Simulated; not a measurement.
# Yb4Cd8Sb7: frames of a relaxation, V_Sb, charge +0, atoms relaxed at the host's cell

Computed with a plane-wave PAW code (scalar-relativistic, PAW set soft_2): PBE, no spin polarisation, 420 eV cutoff, k-mesh 3×3×3.

Positions in Å and forces in eV/Å; free energies count from the last frame.

```
19
Lattice="2.367 -4.100 -7.495 2.367 -4.100 7.495 -9.467 0.000 0.000" Properties=species:S:1:pos:R:3:forces:R:3 pbc="T T T" step=1 dE=0.801eV
Cd    0.015   -5.511   -4.749   -0.087    0.149    0.625
Cd    0.000   -5.466    2.751    0.036   -0.064    0.072
Cd   -4.734   -5.466   -4.744    0.042   -0.003    0.107
Cd   -4.734   -5.466    2.751    0.003    0.055    0.023
Cd    0.049   -2.801    4.722   -0.401    0.352    0.155
Cd    0.074   -2.763   -2.802   -0.245   -0.509    0.264
Cd   -4.739   -2.731    4.797    0.481    0.271    0.029
Cd   -4.734   -2.733   -2.751    0.040    0.003    0.102
Sb   -2.367   -1.367   -1.731    0.049   -0.116   -0.035
Sb   -4.734   -5.466   -1.731   -0.048    0.067   -0.003
Sb   -7.101   -1.367   -1.731    0.020   -0.015   -0.046
Sb    0.000   -2.733    1.731    0.104   -0.028   -0.150
Sb    2.367   -6.833    1.731   -0.110   -0.054   -0.283
Sb   -4.734   -2.733    1.731    0.035   -0.078   -0.023
Sb   -2.367   -6.833    1.731    0.004    0.132   -0.105
Yb    0.000    0.000    0.000   -0.028    0.023   -0.067
Yb    2.356   -4.073    0.079    0.136   -0.036   -0.240
Yb   -4.804   -0.047    0.071    0.193    0.006   -0.181
Yb   -2.307   -4.028    0.061   -0.224   -0.156   -0.242
```

```
19
Lattice="2.367 -4.100 -7.495 2.367 -4.100 7.495 -9.467 0.000 0.000" Properties=species:S:1:pos:R:3:forces:R:3 pbc="T T T" step=3 dE=0.132eV
Cd    0.031   -5.485   -4.419   -0.047    0.022   -0.007
Cd    0.044   -5.439    2.757    0.039   -0.024   -0.026
Cd   -4.731   -5.493   -4.757   -0.004   -0.032    0.013
Cd   -4.784   -5.468    2.752   -0.019    0.031   -0.082
Cd   -0.260   -2.601    4.815   -0.069    0.060    0.182
Cd    0.012   -3.096   -2.673   -0.057   -0.081    0.163
Cd   -4.431   -2.566    4.890    0.085    0.055    0.119
Cd   -4.737   -2.717   -2.740    0.049   -0.015    0.048
Sb   -2.322   -1.353   -1.804   -0.003   -0.015   -0.069
Sb   -4.730   -5.492   -1.805   -0.013   -0.024   -0.084
Sb   -7.145   -1.361   -1.814   -0.009    0.034   -0.027
Sb   -0.019   -2.733    1.683   -0.060    0.012   -0.098
Sb    2.343   -6.867    1.670   -0.024   -0.072   -0.051
Sb   -4.698   -2.716    1.744    0.105   -0.013    0.025
Sb   -2.349   -6.825    1.687    0.018    0.062   -0.028
Yb   -0.005    0.000   -0.028   -0.004    0.019   -0.002
Yb    2.427   -4.066   -0.005    0.066    0.008   -0.004
Yb   -4.738   -0.081   -0.019    0.024   -0.035   -0.043
Yb   -2.400   -4.054   -0.017   -0.080    0.007   -0.028
```

```
19
Lattice="2.367 -4.100 -7.495 2.367 -4.100 7.495 -9.467 0.000 0.000" Properties=species:S:1:pos:R:3:forces:R:3 pbc="T T T" step=7 dE=0.000eV
Cd    0.148   -5.390   -4.605    0.002    0.003    0.008
Cd    0.094   -5.419    2.679   -0.002   -0.002    0.005
Cd   -4.800   -5.505   -4.813   -0.006    0.013    0.011
Cd   -4.796   -5.516    2.686    0.010   -0.012    0.013
Cd   -0.568   -2.444    5.164    0.007   -0.005    0.007
Cd   -0.027   -3.391   -2.318   -0.001    0.010    0.003
Cd   -4.227   -2.448    5.110    0.013    0.008    0.011
Cd   -4.717   -2.728   -2.768    0.000   -0.002   -0.004
Sb   -2.311   -1.343   -1.919    0.002    0.001   -0.013
Sb   -4.772   -5.513   -1.898    0.007    0.000   -0.008
Sb   -7.157   -1.387   -1.894    0.005    0.006   -0.011
Sb   -0.039   -2.744    1.548   -0.001   -0.005    0.001
Sb    2.344   -6.874    1.551   -0.002    0.002    0.001
Sb   -4.647   -2.691    1.922   -0.012   -0.006   -0.017
Sb   -2.327   -6.817    1.609   -0.008   -0.004    0.020
Yb    0.023    0.009   -0.138   -0.004   -0.002    0.026
Yb    2.574   -3.991    0.051    0.009    0.006   -0.013
Yb   -4.747   -0.197   -0.025   -0.005   -0.015   -0.019
Yb   -2.538   -4.025   -0.024   -0.015    0.003   -0.020
```

Caveats: 4f shell without a U, which puts 4f levels too near the Fermi level.

Wall times: PBE cell relaxation (5 atoms), 21 s; PBE single point (20 atoms), 28 s; PBE relaxation (19 atoms), 9.9 min. They ran on 8 threads of Arm Neoverse V1. Launch command: `dft run input.yaml --threads 8 --pin off --max-ram 14336MiB --backend cpu --events-out ev --progress --plain --runs-dir out`. This isn't a like-for-like benchmark. The machines were shared, and the program was a development build.
